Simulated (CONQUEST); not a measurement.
The system is SnS2 (Berndtite-2T).

```xyz
6
Lattice="3.6390 0.0000 0.0000 0.0000 5.8680 0.0000 0.0000 0.0000 6.3029" Properties=species:S:1:pos:R:3 pbc="T T T"
Sn    0.0000    0.0000    0.0000
Sn    1.8195    0.0000    3.1515
S     0.0000    4.4010    2.1010
S     1.8195    4.4010    5.2524
S     0.0000    1.4670    4.2020
S     1.8195    1.4670    1.0505
```

Base run:

```yaml
Program: CONQUEST 1.3
Functional: PBE
Potentials_or_basis: PseudoDojo NC PBE, DZ, grid cutoff 120 Ha
k_mesh: 7 × 5 × 4
Occupations: fermi-dirac, width 0.05 eV
Spin: no spin polarisation
```

Its results: band gap on the k mesh 1.39 eV; pressure 12.0 GPa; largest force 1.514 eV/Å.

Q: The run is repeated on the same cell with these changes: potentials or basis from PseudoDojo NC PBE, DZ, grid cutoff 120 Ha to PseudoDojo NC PBE, SZ, grid cutoff 120 Ha. What comes out?

A: Band gap on the k mesh 1.22 eV; pressure 18.5 GPa; largest force 2.159 eV/Å.

Caveats: the atomic basis is small; spin-orbit coupling is left out, which moves the levels of the heavy elements; an odd mesh through Γ misses points on the zone boundary, where band edges often lie; this functional lacks dispersion, which binds the layers, so the pressure and a relaxed spacing across them are unreliable; the basis of atomic orbitals isn't converged, which shifts pressures, moduli and gaps; forces of over 1 eV/Å show positions far from the minimum, so gaps and moduli don't describe the material at rest; so large a pressure means that the cell lies far from this level's equilibrium, or that cutoff or potentials fall short (some runs).

Cost: of two timed runs behind this (PBE single point), the shorter took 8.4 s of wall time and the longer 17 s, on one thread of AMD EPYC 9R45 (Zen 5). Launch command: `Conquest`. The hosts were shared, so the times are rough.
